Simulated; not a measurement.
CrCuSe2:

```
Se Cu Cr
1.0
     1.83800    1.06117    6.45667
    -1.83800    1.06117    6.45667
     0.00000   -2.12234    6.45667
Se Cu Cr
2 1 1
Direct
  0.26100 0.26100 0.26100
  0.73900 0.73900 0.73900
  0.85600 0.85600 0.85600
  0.00000 0.00000 0.00000
```

Alike in all runs: program unnamed; functional PBE; potentials or basis built-in PAW; cutoff 420 eV (not typed: the program's choice for these potentials); k mesh 9 × 9 × 9; occupations fermi-dirac, width 0.05 eV.

Starts and where they ended:

```csv
start,free energy over the lowest (meV/atom),net moment (μB),site or absolute moments (μB),gap
"collinear spin, ferrimagnetic start of up to 1.5 μB",0.0,-3.00,"Se +0.03, +0.07; Cu +0.00; Cr -2.80",0.15 eV
"collinear spin, random start of up to 1.41 μB",0.0,3.00,"Se -0.03, -0.07; Cu -0.00; Cr +2.80",0.15 eV
"collinear spin, ferromagnetic start of up to 3 μB",0.0,3.00,"Se -0.03, -0.07; Cu -0.00; Cr +2.80",0.15 eV
"collinear spin, antiferromagnetic start of up to 3 μB",0.0,-3.00,"Se +0.03, +0.07; Cu +0.00; Cr -2.80",0.15 eV
no spin polarisation,277.0,-,-,none (metal or under the smearing width)
```

Allowing spin polarisation gains 277 meV/atom. A still lower state may exist.

Caveats: odd divisions of the mesh miss points on the zone boundary, where band edges often lie, so the gap on the mesh can be too wide (some runs).

Cost: 5 timed runs behind this (PBE single point; inputs of 4 atoms) took 9.8 to 48 s of wall time each (median 39 s), on 2 threads of Arm Neoverse V2. Launch command: `dft run input.yaml --threads 2 --pin off --max-ram 5632MiB --backend cpu --events-out ev --progress --plain --runs-dir out`. The hosts were shared with other jobs. The program was a development build.
